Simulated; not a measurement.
Cell and atoms are relaxed with the symmetry kept. Start:

```
In Pt
1.0
     0.00000    3.23839    3.23839
     3.23839    0.00000    3.23839
     3.23839    3.23839    0.00000
In Pt
2 1
Direct
  0.25000 0.25000 0.25000
  0.75000 0.75000 0.75000
  0.00000 0.00000 0.00000
```

The calculation used an electronic-structure code, DFT PBEsol, scalar-relativistic, plane waves, PAW.

Plane waves to 420 eV, a k mesh through Γ of 12×12×12 on the computed 3-atom cell and Gaussian smearing (0.10 eV); no spin polarisation.

Task: What does it relax to?

Result: The volume decreases by 1.08 Å³/atom to 21.56 Å³/atom, and the energy falls by 16.5 meV/atom. Final structure:
Space group Fm-3m (No. 225). a = 6.372 Å, b = 6.372 Å, c = 6.372 Å, α = 90.00°, β = 90.00°, γ = 90.00°
```json
{"atom": "In", "site": "8c", "symmetry": "-43m", "x": "0.2500", "y": "0.7500", "z": "0.7500"}
{"atom": "Pt", "site": "4a", "symmetry": "m-3m", "x": "0.0000", "y": "0.0000", "z": "0.0000"}
```

Course of the relaxation (steps run on the plane waves of an earlier cell, and the basis is chosen afresh near the end, so energy and pressure can step there; trial steps that raised the energy were taken back; energies are free energies):

```
step E − E_final (meV/atom) P (GPa) V (Å³/atom)
   1                    16.5    -4.64        22.64
   2                    31.4     8.23        20.22
   3                     0.0    -0.71        21.70
   4                    -0.4    -0.02        21.56
   5                     0.0    -0.01        21.56
```

Spin–orbit coupling is left out, which can shift energies with elements as heavy as these.

Time and hardware: the PBEsol cell relaxation behind this (3 atoms in its input) took 29 s (wall time) on one thread (processor not recorded). The program was a development build.
